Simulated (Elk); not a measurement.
**Density of states of PrSn₃**

```yaml
crystal:
  lattice:
    - [4.72500, 0.00000, 0.00000]
    - [0.00000, 4.72500, 0.00000]
    - [0.00000, 0.00000, 4.72500]
  atoms:
    - { symbol: Pr, position: [0.00000, 0.00000, 0.00000] }
    - { symbol: Sn, position: [0.00000, 0.50000, 0.50000] }
    - { symbol: Sn, position: [0.50000, 0.00000, 0.50000] }
    - { symbol: Sn, position: [0.50000, 0.50000, 0.00000] }
```

The geometry is COD entry 1539066, unchecked; take it as a test cell.

Where the f shell is localised, expect the real compound to differ from this run without U.

Runs of this kind can end on a higher state of the open shell or of the magnetic order, so this needn't be the ground state of the method.

Spin–orbit coupling is left out, though it moves levels of the heavy atoms by tenths of an eV or more.

Theory: DFT, PBE, all-electron APW+lo, Dirac cores, scalar-relativistic bands in Elk 11.2.3 with local patches.

Sampling and basis: a Γ-centred 6×6×6 k mesh, Fermi–Dirac smearing of 0.0816 eV, R·Kmax = 8 on the mean sphere radius, lmax = 10, spin-polarised from start moments Pr1 up, ending with a cell moment of 2.23 μB; no run of a second program bears this one out, and levels, gaps and moments can depend on Elk's basis and start.

Q: Which of the resolved shells contributes most within 0.3 eV of the Fermi level?

A: Pr f, with 71 % of all states there; Sn p follows with 8 %.

Q: Where is the centre of the filled Pr f states between -15 eV and the top of the filled states?

A: -0.47 eV from the Fermi level.

Q: Tabulate the density of states.

A: States per eV and cell, averaged over 0.4 eV, from -10.5 to 6.6 eV, with energies (bin centres) from the Fermi level; empty bins are left out. The partial columns, the largest 3 alone, are parts inside the muffin-tin spheres by angular momentum, or the part between the spheres (interstitial), summed over atoms of an element and both spins.
| E (eV) | spin-up | spin-down | interstitial | Pr f | Sn p |
| --- | --- | --- | --- | --- | --- |
| -10.4 | 0.04 | 0.04 | 0.04 | 0.00 | 0.00 |
| -10.1 | 0.17 | 0.16 | 0.15 | 0.00 | 0.00 |
| -9.7 | 0.30 | 0.29 | 0.26 | 0.00 | 0.01 |
| -9.3 | 0.47 | 0.45 | 0.40 | 0.00 | 0.03 |
| -8.9 | 0.61 | 0.61 | 0.52 | 0.00 | 0.05 |
| -8.5 | 0.55 | 0.57 | 0.47 | 0.00 | 0.05 |
| -8.1 | 0.37 | 0.37 | 0.31 | 0.00 | 0.04 |
| -7.7 | 0.40 | 0.37 | 0.32 | 0.00 | 0.04 |
| -7.4 | 0.99 | 0.93 | 0.74 | 0.00 | 0.08 |
| -7.0 | 1.22 | 1.25 | 0.92 | 0.00 | 0.09 |
| -6.6 | 0.88 | 0.91 | 0.66 | 0.00 | 0.08 |
| -6.2 | 0.62 | 0.62 | 0.45 | 0.00 | 0.06 |
| -5.8 | 0.60 | 0.61 | 0.42 | 0.01 | 0.06 |
| -5.4 | 0.41 | 0.43 | 0.28 | 0.01 | 0.03 |
| -5.0 | 0.13 | 0.15 | 0.09 | 0.00 | 0.01 |
| -4.7 | 0.02 | 0.02 | 0.02 | 0.00 | 0.00 |
| -4.3 | 0.10 | 0.08 | 0.11 | 0.00 | 0.06 |
| -3.9 | 0.52 | 0.43 | 0.54 | 0.01 | 0.31 |
| -3.5 | 0.78 | 0.74 | 0.85 | 0.01 | 0.48 |
| -3.1 | 0.92 | 0.85 | 0.97 | 0.01 | 0.58 |
| -2.7 | 1.58 | 1.40 | 1.61 | 0.02 | 0.99 |
| -2.3 | 1.71 | 1.67 | 1.79 | 0.04 | 1.06 |
| -2.0 | 1.60 | 1.53 | 1.60 | 0.07 | 0.91 |
| -1.6 | 1.04 | 1.33 | 1.19 | 0.06 | 0.68 |
| -1.2 | 1.17 | 0.77 | 0.87 | 0.19 | 0.54 |
| -0.8 | 1.70 | 1.09 | 1.04 | 0.70 | 0.65 |
| -0.4 | 3.33 | 0.77 | 0.81 | 2.53 | 0.47 |
| 0.0 | 5.13 | 1.14 | 0.99 | 4.34 | 0.53 |
| 0.4 | 7.05 | 1.38 | 1.13 | 6.25 | 0.56 |
| 0.7 | 3.70 | 1.90 | 0.98 | 3.62 | 0.54 |
| 1.1 | 1.74 | 5.06 | 1.07 | 4.58 | 0.57 |
| 1.5 | 1.77 | 7.29 | 1.21 | 6.46 | 0.61 |
| 1.9 | 1.77 | 4.48 | 1.23 | 3.43 | 0.53 |
| 2.3 | 1.85 | 3.57 | 1.45 | 1.93 | 0.52 |
| 2.7 | 1.81 | 2.34 | 1.53 | 0.48 | 0.51 |
| 3.1 | 2.28 | 2.12 | 1.78 | 0.19 | 0.66 |
| 3.4 | 1.62 | 2.22 | 1.56 | 0.15 | 0.66 |
| 3.8 | 1.51 | 1.67 | 1.32 | 0.10 | 0.63 |
| 4.2 | 1.56 | 1.71 | 1.38 | 0.07 | 0.83 |
| 4.6 | 1.74 | 1.58 | 1.35 | 0.08 | 1.01 |
| 5.0 | 1.47 | 1.68 | 1.22 | 0.08 | 0.96 |
| 5.4 | 1.01 | 1.16 | 0.85 | 0.04 | 0.63 |
| 5.8 | 1.17 | 0.99 | 0.84 | 0.05 | 0.59 |
| 6.1 | 1.23 | 1.12 | 0.81 | 0.05 | 0.66 |
| 6.5 | 1.42 | 1.33 | 0.85 | 0.05 | 0.81 |

The Elk run behind this (4 atoms in its input) needed 26 min of wall time on one thread (processor not recorded).
